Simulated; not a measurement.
## Stress against strain in CdS

```yaml
crystal:
  lattice:
    - [4.13480, 0.00000, 0.00000]
    - [-2.06740, 3.58084, 0.00000]
    - [0.00000, 0.00000, 6.74900]
  atoms:
    - { symbol: Cd, position: [0.33333, 0.66667, 0.00000] }
    - { symbol: Cd, position: [0.66667, 0.33333, 0.50000] }
    - { symbol: S, position: [0.33333, 0.66667, 0.38500] }
    - { symbol: S, position: [0.66667, 0.33333, 0.88500] }
```

Atom numbers follow the list: Cd1, Cd2, S3, S4.

Conventional cell: a = 4.135 Å, b = 4.135 Å, c = 6.749 Å, α = 90.00°, β = 90.00°, γ = 120.00°. Around Cd (atom 1) lie 4 S at 2.51 to 2.60 Å. Around S (atom 3) lie 4 Cd at 2.51 to 2.60 Å.

The geometry is COD entry 9008862, unchecked; take it as a test cell. It differs from other determinations.

These are results of an electronic-structure code, DFT, LDA, all-electron LAPW, scalar-relativistic, not measurements.

Settings: a Γ-centred 8×8×4 k mesh, Fermi–Dirac smearing of 0.02 eV, basis error target 1 meV/atom, no spin polarisation.

The strain is applied along the Cartesian axes of the cell as listed (the other components stay zero). Fractional coordinates are held (clamped ions).

σ is the change of stress from the unstrained cell, whose pressure is -2.70 GPa (positive in compression); in σ tension is positive, so slopes are stress–strain coefficients at that pressure.

Only quantities that a quadratic follows smoothly over the whole series are listed; rougher ones are left out.

```csv
εzz,σzz (GPa),σxx (GPa)
-0.0200,-2.19,-0.48
0.0000,0.00,0.00
0.0100,0.91,0.22
0.0200,1.72,0.43
```

(1) Fit the series and read off the stiffness at zero strain.

(2) One run, at εzz = -0.0100, is withheld. Predict its row.

## Answers

(1) Least-squares fits y = p0 + p1 x + p2 x² to the rows give σzz (GPa): p1 = 97.7, p2 = -580; σxx (GPa): p1 = 22.7, p2 = -61. So C33 = 98 GPa and C13 = 23 GPa, for these axes.

(2) The fits give -1.04, -0.23; the run gave -1.03, -0.23.

Timing: 5 timed runs behind this (inputs of 4 atoms) took 27 s to 2.3 min of wall time each (median 28 s), on one thread of Arm Neoverse V1 or Intel Xeon 6975P-C (Granite Rapids). Launch command: `dft run input.yaml --threads 1 --pin off --max-ram 4096MiB --backend cpu --events-out ev --progress --plain --runs-dir out`. The hosts were shared, so the times are rough. The program was a development build.
